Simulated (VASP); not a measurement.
Write the native input for VASP 6.6.1 that does the following.

* Task: relaxation of cell and atoms
* Functional: PBEsol
* Potentials or basis: VASP PAW PBE potentials, release 64 (Rb_sv, Cl)
* Cutoff: 600 eV
* k mesh: 6 × 6 × 6
* Occupations: gaussian, width 0.02 eV
* Spin: no spin polarisation
* Dipole correction: no
* Further INCAR settings: ALGO = Fast; EDIFF = 1e-06; IBRION = 2; EDIFFG = -0.005; NSW = 100; ISIF = 3

The structure of RbCl lies in POSCAR:

```
RbCl
1.0
    3.8864203870      0.0000000000      0.0000000000
    0.0000000000      3.8864203870      0.0000000000
    0.0000000000      0.0000000000      3.8864203870
Rb Cl
1 1
Direct
    0.0000000000      0.0000000000      0.0000000000
    0.5000000000      0.5000000000      0.5000000000
```

Measurements of this composition are mostly on another form, of space group No. 225.

One way to write it, as run:

INCAR

```
PREC = Accurate
ENCUT = 600
EDIFF = 1E-6
ISMEAR = 0
SIGMA = 0.02
LREAL = False
LASPH = True
NELM = 80
ALGO = Fast
ISIF = 3
LWAVE = False
LCHARG = False
GGA = PS
IBRION = 2
NSW = 100
EDIFFG = -0.005
```

KPOINTS

```
regular mesh
0
Gamma
  6 6 6
```

Potentials or basis: VASP PAW PBE potentials, release 64 (Rb_sv, Cl).

The run is started by

```sh
$ cat potpaw_PBE.64/Rb_sv/POTCAR potpaw_PBE.64/Cl/POTCAR > POTCAR
$ mpirun -np 1 vasp_std > vasp.out
```

It gave:

- Relaxed volume: 29.46 Å³/atom
- Relaxed cell: a = 3.891 Å, b = 3.891 Å, c = 3.891 Å, α = 90.00°, β = 90.00°, γ = 90.00°
- Space group after relaxing (to 0.05 Å): Pm-3m (No. 221)
- Energy gained by relaxing: 0.0 meV/atom
- Ionic steps: 3
- Pressure after relaxing: 0.0 GPa
- Band gap on the k mesh: 4.92 eV, indirect (least direct gap 5.01 eV)

Caveat: the PAW data sets were made with another functional, which shifts forces and pressure a little.

Run time: 27 s on 1 thread of Intel(R) Xeon(R) Platinum 8375C CPU @ 2.90GHz (Ice Lake) (shared host), peak memory 0.18 GiB.
